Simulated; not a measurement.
Crystal: Pd.

```
CELL_PARAMETERS angstrom
2.72327 0.00000 0.00000
-0.90776 2.56752 0.00000
-0.90776 -1.28376 2.22354
ATOMIC_POSITIONS crystal
Pd 0.00000 0.00000 0.00000
```

This isn't the form of Pd at room conditions, which is fcc.

The cell isn't the ideal one: the cell as VASP's run set it.

Program: the unnamed code. Alike in all runs: cell the cell as VASP's run set it; cutoff (eV) 273; basis error allowed 0.001 eV/atom.

Order these runs on this cell by their pressure, lowest first.
A. level PBE; potentials or basis all-electron LAPW, scalar-relativistic; spin off; k mesh 12 × 12 × 12; smearing gaussian 0.1 eV
B. level LDA; potentials or basis all-electron LAPW, relativistic spinors; spin SOC, no magnetisation; k mesh 9 × 9 × 9; smearing gaussian 0.05 eV
C. level RPBE+D3(BJ); potentials or basis all-electron LAPW, relativistic spinors; spin SOC, no magnetisation; k mesh 9 × 9 × 9; smearing methfessel-paxton 0.1 eV

C (-36.4 GPa), B (-15.4 GPa), A (-1.3 GPa).

Caveats: the k mesh is thin for a metal, which can move the energy by tens of meV per atom (some runs); the pressure on the cell as given is tens of GPa (some runs); pairwise dispersion overbinds metals, which lowers pressure and volume (some runs); so large a pressure means that the cell lies far from this level's equilibrium, or that cutoff or potentials fall short (some runs).

Run times: 3 timed runs behind this took 13 to 66 s of wall time each, on one thread of Intel Xeon at 2.7 GHz. Among them: PBE single point, 13 s; RPBE+D3(BJ) band structure with spin-orbit coupling, 66 s. This isn't a like-for-like benchmark. The hosts were shared, so the times are rough. The unnamed code was a development build.
